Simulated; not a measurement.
# Ta2C: LAPW beside PAW, part 2 of 2

Does the method matter for Ta2C? The same cell, functional and mesh are run with all-electron LAPW, frozen-core PAW and all-electron PAW on datasets made for the crystal.

DFT LDA; a database cell (COD). «Crystal datasets» are all-electron PAW datasets made for this crystal.

## 3. Frozen-core PAW

input.yaml

```yaml
crystal:
  lattice:
    - [3.1059007354, 0.0, 0.0]
    - [-1.5529503677, 2.6897889385, 0.0]
    - [0.0, 0.0, 4.9464]
  atoms:
    - { symbol: Ta, position: [0.3333333333, 0.6666666667, 0.25201] }
    - { symbol: Ta, position: [0.6666666667, 0.3333333333, 0.74799] }
    - { symbol: C, position: [0.0, 0.0, 0.0] }
kpoints:
  mp_grid: { grid: [15, 15, 8] }
  band_path:
    path:
      - [0.0, 0.0, 0.0]
      - [0.5, 0.0, 0.0]
      - [0.3333333333, 0.3333333333, 0.0]
      - [0.0, 0.0, 0.0]
      - [0.0, 0.0, 0.5]
      - [0.5, 0.0, 0.5]
      - [0.3333333333, 0.3333333333, 0.5]
      - [0.0, 0.0, 0.5]
      - [0.5, 0.0, 0.5]
    npoints: 14
scf:
  occupations: { method: fermi_dirac, width: 0.03 }
hamiltonian:
  xc: lda
  pseudopotentials: { kind: paw }
output:
  forces: true
  stress: true
  eigenvalues: true
  efg: { contact_densities: true }
  populations: true
  bader: true
  dos: { projected: true, de: 0.2, e_range: [-14, 8] }
  write_density: true
  write_potential: true
  elf: true
  volumetric_format: npy
```

The run is started by

```console
dft run input.yaml --threads 1 --pin off --max-ram 4096MiB --backend cpu --events-out ev --progress --plain --runs-dir out
```

Standard output:

```text
Ta: output.efg is read without spin–orbit coupling, which moves field gradients at and beside such atoms by some per cent and up to a factor of two; PAW files take it under magnetization.noncollinear and magnetization.spin_orbit
Engine: dft
Pseudopotentials: kind: paw
Pseudopotential: Ta, paw, valence charge 13, recommended cutoff 420 eV (normal)
Pseudopotential: C, paw, valence charge 4, recommended cutoff 420 eV (normal)
Functional definition: SPW92
  exchange = slater_x
  correlation = pw_c
Crystal: 3 atoms, lattice volume = 41.323 Å³
Basis set: ecut = 420 eV, 809 PW (Γ)
Bands: 19, of which v1, the nominal top of the filled ones, is band 15 counted from 1 (14 counted from 0)
Symmetry: 12 space group operations
Space group: P-3m1 (ITA 164), of the structure as read, at distance tolerance 3.5e-5 Å
k-points: 192 of 1800
Non-local potential: Ta, projectors of the file, l = 0: 3, l = 1: 2, l = 2: 2, l = 3: 1
Non-local potential: C, projectors of the file, l = 0: 2, l = 1: 2, l = 2: 1
PAW form: soft (Blöchl's): semilocal exchange-correlation on the pseudo side does not see the compensation charge
PAW frozen core: Ta, regenerated for the run's functional, and the local potential with it (the file was generated under x = pbe(κ = 0.804, μ = 0.2195149727645171), c = pbe(β = 0.06672455060314922))
PAW frozen core: C, regenerated for the run's functional, and the local potential with it (the file was generated under x = pbe(κ = 0.804, μ = 0.2195149727645171), c = pbe(β = 0.06672455060314922))
PAW one-centre angular grid: Ta, 590 points (default); XC on 64 Gauss nodes
PAW one-centre angular grid: C, 110 points (default); XC on 64 Gauss nodes
Initial density: superposition of atomic densities (neutral atoms: chi_scale 0, normalization atom), corrected by the library's trained network
Initial wavefunctions: pseudopotential atomic-orbital guess
Functional: x = slater, c = lda
SCF iter   1: F=—  HF=-19610.130577 eV  |F-HF|=—  |Δ(HF+E_count)|=         —  Δρ=6.50e-3  dr2=1.09e-2  ethr=1.77e-3  ⟨swp⟩=6.0  Hψ=17206  notcnv=0
preconditioner: auto → Kerker (q_TF=auto, 2.586 Å⁻¹)  [metal: Δε(μ)=0.020 eV  Ē_g=7.069 eV  σ=0.030 eV  W_gap=0.16  n_scr=10 (ndim 8)  ℏωp=21.6 eV  f_vac=0.000  D(μ)=0.64/eV (n_scr^D=2)]
SCF iter   2: F=—  HF=-19610.128311 eV  |F-HF|=—  |Δ(HF+E_count)|=   2.27e-3  Δρ=3.74e-3  dr2=4.15e-3  ethr=3.62e-5  ⟨swp⟩=1.5  Hψ=5377  notcnv=0
SCF iter   3: F=—  HF=-19610.127234 eV  |F-HF|=—  |Δ(HF+E_count)|=   1.08e-3  Δρ=6.58e-4  dr2=1.84e-4  ethr=1.38e-5  ⟨swp⟩=2.2  Hψ=4235  notcnv=0
SCF iter   4: F=—  HF=-19610.127178 eV  |F-HF|=—  |Δ(HF+E_count)|=   5.52e-5  Δρ=2.24e-4  dr2=1.46e-5  ethr=6.15e-7  ⟨swp⟩=2.0  Hψ=4830  notcnv=0
SCF iter   5: F=—  HF=-19610.127173 eV  |F-HF|=—  |Δ(HF+E_count)|=   5.01e-6  Δρ=3.17e-5  dr2=5.28e-7  ethr=4.88e-8  ⟨swp⟩=2.1  Hψ=4600  notcnv=0
SCF iter   6: F=-19610.127173 eV  HF=-19610.127173 eV  |F-HF|=2.41e-8  |Δ(HF+E_count)|=   8.96e-8  Δρ=7.63e-6  dr2=4.09e-8  ethr=3.33e-10  ⟨swp⟩=10.1  Hψ=25100  notcnv=0
SCF 1 converged in 6 iterations: F = -19610.127173 eV  dr2 = 4.09e-8
NSCF: frozen V_eff on 113 k-points
SCF converged after 6 iterations
Free energy (F): -19610.127173 eV
Harris-Foulkes:  -19610.127173 eV  (|F-HF|=2.41e-8)
Internal energy: -19610.125157 eV  (E = F + TS)
E sigma→0 (E₀):  -19610.126165 eV
Entropy (-TS):   -0.002016 eV (-0.672 meV/atom)
Fermi energy:    18.131113 eV
--- Per-component energies (eV) ---
  E_band       = -200.521844
  E_kinetic    = 822.025933
  E_local      = -1202.789357  (includes V_loc(G=0)·N_el)
  E_nonlocal   = 67.262664
  E_hartree    = 412.861493
  E_xc         = -482.699971
  E_vxc        = -469.134965  (∫ρ·V_xc dr)
  E_paw        = -16389.285726  (= ΣΔE_a)
  E_vpaw       = -243.607649  (= ΣTr[D̂ρ^β])
  E_aug_tail   = 0.000267  (compensation charges beyond the density's cutoff)
  E_ewald      = -2838.081098
  E_core_change = 0.580638  (= ΣΔE_core)
  E_smearing   = -0.002016  (= −TS)
  E_closure    = -0.000000  (closes the sum)
  Σ components = -19610.127173   (vs F -19610.127173, Δ=0.00e0)
--- Forces (eV/Å), atoms counted from 1 ---
  atom   1  Ta     0.00000000     0.00000000    -0.08335707
  atom   2  Ta     0.00000000    -0.00000000     0.08335707
  atom   3  C      0.00000000     0.00000000     0.00000000
  max |Σ_I F_I| component: 2.63e-31 eV/Å
--- Stress (GPa, compression-positive) ---
       -8.047913      -0.000000       0.000000
        0.000000      -8.047913      -0.000000
        0.000000      -0.000000      -8.850329
  P = ⅓ Tr σ = -8.3154 GPa (-83.154 kbar)
--- PAW observables at the nuclei: V_zz in 10²¹ V/m², potentials from the cell's mean, atoms counted from 1 ---
  atom   1  Ta V_zz =    -8.336740   η = 0.0000   by run symmetry: allowed
            electrostatic potential = -14500.213381 V   contact ρ = 8123701.748948 e/Å³
  atom   2  Ta V_zz =    -8.336740   η = 0.0000   by run symmetry: allowed
            electrostatic potential = -14500.213381 V   contact ρ = 8123701.748948 e/Å³
  atom   3  C  V_zz =    +0.001070   η = 0.0000   by run symmetry: allowed
            electrostatic potential = -429.990562 V   contact ρ = 852.500656 e/Å³
--- Band table (eV; the first three rows and the last of 192) ---
  k-point 0: bands = ["-49.6373", "-49.5696", "-16.6213", "-15.9409", "-15.9409", "-15.8298", "-15.8298", "-15.7454", "5.3173", "11.3396", "14.5524", "14.5524", "15.2295", "18.1064", "18.6210", "18.6210", "19.2458", "19.2458", "20.4798"]
  k-point 1: bands = ["-49.6347", "-49.5722", "-16.5903", "-15.9367", "-15.9367", "-15.8340", "-15.8340", "-15.7807", "5.3830", "11.2291", "14.5131", "14.5131", "15.3199", "17.9313", "18.4709", "18.4709", "19.4069", "19.4069", "20.7211"]
  k-point 2: bands = ["-49.6274", "-49.5795", "-16.5012", "-15.9249", "-15.9249", "-15.8802", "-15.8460", "-15.8460", "5.5504", "10.9563", "14.4248", "14.4248", "15.5804", "17.5244", "18.1688", "18.1688", "19.9058", "19.9058", "21.1871"]
  k-point 191: bands = ["-49.5624", "-49.5624", "-16.4497", "-16.4497", "-16.3343", "-16.2937", "-15.9024", "-15.9024", "7.3017", "12.4445", "12.4445", "14.0459", "16.6394", "17.0542", "17.0542", "19.3709", "20.4936", "20.4936", "23.2160"]
--- Löwdin populations: 3 sites ---
  site symbol       q [e]
     0     Ta     12.5405
     1     Ta     12.5405
     2      C      4.7353
  spilling = 0.006122 (of n_electrons = 30.000000)
--- Bader charges: 3 sites ---
  site symbol  charge [e]  shift [e]
     0     Ta      0.9133     0.0018
     1     Ta      0.9133     0.0018
     2      C     -1.8266     0.0036
  estimated error of the sums over rays = 4.4e-4 e
```

It took 36 s on 1 thread of Arm Neoverse V2, shared host; peak memory 0.44 GiB.

Read from it: pressure -8.32 GPa; no gap; largest force 0.083 eV/Å; Vzz Ta1 -8.34 (η = 0.00), C3 0 (by symmetry or below 0.004) (10²¹ V/m²).

```tsv
atom	Bader charge (e)	basin volume (Å³)
Ta1	+0.91	15.38
C3	-1.83	10.56
```

Density in a lattice plane of the grid's cell (edges 3.11 and 4.95 Å, at 0.000 of the third edge), which holds C.

Values in e/Å³, 12 rows by 8 columns:
```
1.60 1.27 0.64 0.36 0.31 0.37 0.64 1.27
0.70 0.59 0.44 0.48 0.59 0.48 0.45 0.59
0.30 0.29 0.34 0.65 0.98 0.65 0.34 0.29
0.18 0.19 0.26 0.47 0.68 0.47 0.26 0.19
0.15 0.16 0.20 0.28 0.33 0.28 0.20 0.16
0.14 0.15 0.19 0.24 0.26 0.24 0.19 0.15
0.15 0.16 0.20 0.28 0.33 0.28 0.20 0.16
0.18 0.19 0.26 0.47 0.68 0.47 0.26 0.19
0.30 0.29 0.34 0.65 0.98 0.65 0.34 0.29
0.70 0.59 0.45 0.48 0.59 0.48 0.44 0.59
1.60 1.27 0.64 0.37 0.31 0.36 0.64 1.27
1.73 1.66 0.79 0.36 0.26 0.36 0.79 1.66
```
Columns run along the first of these edges and rows up along the second, over one cell in 8 and 12 even steps from the bottom left corner. Atoms in the plane (fractional): C at (0.00, 0.00).

ELF in the same plane.

Values, 12 rows by 8 columns:
```
0.51 0.73 0.68 0.27 0.14 0.27 0.68 0.73
0.75 0.69 0.33 0.17 0.21 0.17 0.33 0.69
0.51 0.38 0.16 0.26 0.41 0.27 0.16 0.37
0.36 0.28 0.16 0.21 0.31 0.21 0.16 0.28
0.40 0.37 0.29 0.24 0.23 0.24 0.29 0.37
0.43 0.43 0.42 0.38 0.36 0.38 0.42 0.43
0.40 0.37 0.29 0.24 0.23 0.24 0.29 0.37
0.36 0.28 0.16 0.21 0.31 0.21 0.16 0.28
0.51 0.37 0.16 0.27 0.41 0.26 0.16 0.38
0.75 0.69 0.33 0.17 0.21 0.17 0.33 0.69
0.51 0.73 0.68 0.27 0.14 0.27 0.68 0.73
0.01 0.48 0.76 0.45 0.25 0.45 0.76 0.48
```
Columns run along the first of these edges and rows up along the second, over one cell in 8 and 12 even steps from the bottom left corner. Atoms in the plane (fractional): C at (0.00, 0.00).

Both are smooth fields of the valence electrons: close to the nuclei they are not physical.

The highest ELF values outside the cores: 0.77 in the shell around C, 0.7 Å from C; 0.74 between the atoms, 1.7 Å from Ta.

## 4. All-electron PAW on datasets made for the crystal

Changes to input.yaml since step 3:

```diff
@@ -22,3 +22,3 @@
       - [0.5, 0.0, 0.5]
-    npoints: 14
+    npoints: 8
 scf:
@@ -27,3 +27,3 @@
   xc: lda
-  pseudopotentials: { kind: paw }
+  pseudopotentials: { kind: all_electron, datasets: crystal }
 output:
@@ -33,8 +33 @@
   efg: { contact_densities: true }
-  populations: true
-  bader: true
-  dos: { projected: true, de: 0.2, e_range: [-14, 8] }
-  write_density: true
-  write_potential: true
-  elf: true
-  volumetric_format: npy
```

The run is started by

```console
dft run input.yaml --threads 1 --pin off --max-ram 4096MiB --backend cpu --events-out ev --progress --plain --runs-dir out
```

Standard output, cut to the lines that bear on the results:

```text
[...]
band count auto-derived: 39 (N_el = 58.0; filled up to band 29; 35 by the electrons, moments and atoms)
Ta: output.efg is read without spin–orbit coupling, which moves field gradients at and beside such atoms by some per cent and up to a factor of two; PAW files take it under magnetization.noncollinear and magnetization.spin_orbit
[...]
[... 1 set-up line as earlier in the session ...]
Pseudopotential: Ta, paw, valence charge 27, recommended cutoff 460 eV (normal), Koelling and Harmon's equation, gaussian nucleus
Pseudopotential: C, paw, valence charge 4, recommended cutoff 460 eV (normal), Koelling and Harmon's equation, gaussian nucleus
[... 1 set-up line as earlier in the session ...]
[...]
Crystal: 3 atoms, lattice volume = 41.323 Å³
Basis set: ecut = 460 eV, 941 PW (Γ)
Bands: 39, of which v1, the nominal top of the filled ones, is band 29 counted from 1 (28 counted from 0)
[... 1 set-up line as earlier in the session ...]
[...]
  atom   1  Ta     0.00000000     0.00000000    -0.08768231
  atom   2  Ta     0.00000000    -0.00000000     0.08768231
  atom   3  C      0.00000000    -0.00000000     0.00000000
[...]
--- Stress (GPa, compression-positive) ---
       -8.114709       0.000000       0.000000
        0.000000      -8.114709      -0.000000
        0.000000       0.000000      -8.958823
  P = ⅓ Tr σ = -8.3961 GPa (-83.961 kbar)
--- PAW observables at the nuclei: V_zz in 10²¹ V/m², potentials from the cell's mean, atoms counted from 1 ---
  atom   1  Ta V_zz =    -8.188787   η = 0.0000   by run symmetry: allowed
            electrostatic potential = -14494.177624 V   contact ρ = 8119569.981983 e/Å³
  atom   2  Ta V_zz =    -8.188787   η = 0.0000   by run symmetry: allowed
            electrostatic potential = -14494.177624 V   contact ρ = 8119569.981983 e/Å³
  atom   3  C  V_zz =    -0.003889   η = 0.0000   by run symmetry: allowed
            electrostatic potential = -427.918941 V   contact ρ = 852.647824 e/Å³
--- Band table (eV; the first three rows and the last of 192) ---
[...]
```

Wall time 2 min (1 thread of Arm Neoverse V2, shared host); peak memory 1.6 GiB.

This run gives: pressure -8.40 GPa; no gap; largest force 0.088 eV/Å; Vzz Ta1 -8.19 (η = 0.00), C3 0 (by symmetry or below 0.004) (10²¹ V/m²).

```tsv
atom	contact density (e/Å³)
Ta1	8119570
C3	852.6478
```

## 5. Comparison

```
          method  pressure (GPa)  largest force (eV/Å)  Vzz Ta1 (10²¹ V/m²)  SCF cycles, by the record's count
            LAPW           -8.39                 0.088                    –                                 11
             PAW           -8.32                 0.083                -8.34                                  6
crystal datasets           -8.40                 0.088                -8.19                                 11
```

## 6. Outcome

What follows sums up all 2 parts.

```
           quantity                                               value
           pressure   LAPW -8.39, PAW -8.32, crystal datasets -8.40 GPa
         gap (LAPW)                                                none
      largest force  LAPW 0.088, PAW 0.083, crystal datasets 0.088 eV/Å
Bader charges (PAW)                               Ta1 +0.91, C3 -1.83 e
  highest ELF (PAW)                                 0.77, 0.70 Å from C
```

At this geometry the cell is under tension of 8.4 GPa, so it would shrink if let go. There is no gap at this level; the crystal is a metal here. Within 0.3 eV of the Fermi level the largest projected share is Ta 5d (94 %). The projection holds only the free atom's occupied shells (Ta 6s, Ta 5d, C 2p in this range). The field gradient at Ta1, the largest by crystal datasets, is -8.34 by PAW and -8.19 by crystal datasets (10²¹ V/m²), within 5 %. Spin–orbit coupling is left out, which moves gradients at and beside heavy atoms by some per cent and at worst by a factor of two. PAW lies +0.08 GPa from LAPW in pressure. The forces differ by at most 5 meV/Å in a component, on a largest force of 0.088 eV/Å. The price, with the outputs that each input asks for: 3.3 min for LAPW against 36 s for PAW, about 6 to one. Spin-orbit coupling is left out, though the cell holds Ta; in elements this heavy it can shift bands and gaps by tenths of an eV.
